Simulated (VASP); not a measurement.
# Find the fault: NaCl, energy along a vibration (SMASS = -2)

NaCl, R3m (no. 160), 2 atoms in the cell. PBEsol, energy along a line of displacements; PAW potentials Cl, Na_pv (PBE set).

The run ends normally, but its results are wrong: harmonic frequency 3.876 in place of 5.085 THz.

The input:

INCAR:
```
SYSTEM = NaCl
GGA = PS
PREC = Accurate
ENCUT = 340
EDIFF = 0.1
ALGO = Normal
LREAL = .FALSE.
LASPH = .TRUE.
ISMEAR = 0
SIGMA = 0.03
ISYM = 0
LWAVE = .FALSE.
LCHARG = .FALSE.
IBRION = 0
SMASS = -2
POTIM = 1
NSW = 9
KPAR = 2
```

KPOINTS:
```
Automatic mesh
0
Gamma
  5 5 5
  0 0 0
```

POSCAR:
```
NaCl
1.0
    0.0000000000      2.7940632177      2.7940632177
    2.7940632177      0.0000000000      2.7940632177
    2.7940632177      2.7940632177      0.0000000000
Cl Na
1 1
Direct
    0.4967484588      0.4967484588      0.4967484588
    0.0050138448      0.0050138448      0.0050138448

    0.0045425058   0.0045425058   0.0045425058
   -0.0070044996  -0.0070044996  -0.0070044996
```

Commands:
```
cat potpaw_PBE.64/Cl/POTCAR potpaw_PBE.64/Na_pv/POTCAR > POTCAR
mpirun -np 2 vasp_std > vasp.out
```

## Answer

Cause: electronic threshold far too loose.

Changes that mend it:
```
- EDIFF = 0.1
+ EDIFF = 1e-07
+ NELMIN = 4
```

The working inputs serve as the yardstick here. Their own meshes and cutoffs needn't be converged.

Run times: 3 timed runs behind this (inputs of 2 atoms) needed 8.3 s to 5.9 min of wall time each, on 2 MPI ranks of Intel Xeon Platinum 8488C (Sapphire Rapids). For example: PBEsol relaxation, 5.9 min. The hosts were shared with other jobs.
